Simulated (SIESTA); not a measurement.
ThS:

```
Th S
1.0
     0.00000    2.84100    2.84100
     2.84100    0.00000    2.84100
     2.84100    2.84100    0.00000
Th S
1 1
Direct
  0.00000 0.00000 0.00000
  0.50000 0.50000 0.50000
```

| Item | Value |
| --- | --- |
| Program | SIESTA 5.4.2 |
| Task | relaxation of cell and atoms |
| Functional | PBE |
| Potentials or basis | PseudoDojo 0.4 standard with unnamed-code NC actinides (PBE files) |
| Basis | DZP (energy shift 0.003 Ry; two zetas on semicore shells) |
| Grid cutoff | 800 Ry |
| Energy shift | 0.003 Ry |
| k mesh | 8 × 8 × 8 |
| Occupations | fermi-dirac, width 0.05 eV |
| Spin | no spin polarisation |

At the start: pressure 8.9 GPa; volume 22.93 Å³/atom.

Problem. Where does the relaxation end?

Solution. Over 6 steps the energy falls by 48.8 meV/atom and the volume is 24.89 Å³/atom (+8.6 %); space group Fm-3m (No. 225, to 0.05 Å).

The path:
| step | energy change (eV) | largest force (eV/Å) | pressure (GPa) | volume (Å³) |
| --- | --- | --- | --- | --- |
| 1 | 0.0000 | 0.0000 | 8.92 | 45.86 |
| 2 | -0.0554 | 0.0000 | 5.33 | 47.13 |
| 3 | -0.0940 | 0.0000 | 1.43 | 49.23 |
| 4 | -0.0976 | 0.0000 | -0.29 | 50.08 |
| 5 | -0.0976 | 0.0000 | -0.14 | 49.93 |
| 6 | -0.0975 | 0.0000 | 0.10 | 49.79 |

Final structure:
```yaml
crystal:
  lattice:
    - [0.00011, 2.91993, 2.91993]
    - [2.91993, 0.00011, 2.91993]
    - [2.91993, 2.91993, 0.00011]
  atoms:
    - { symbol: Th, position: [0.00000, 0.00000, 0.00000] }
    - { symbol: S, position: [0.50000, 0.50000, 0.50000] }
```

Caveat: short orbitals over semicore shells can move pressures by several GPa; the basis of atomic orbitals isn't converged, which shifts pressures, moduli and gaps.

Cost: the PBE cell relaxation behind this (2 atoms in its input) took 7.6 min on one thread of Arm Neoverse V1. The host was shared with other jobs, which can slow a run.
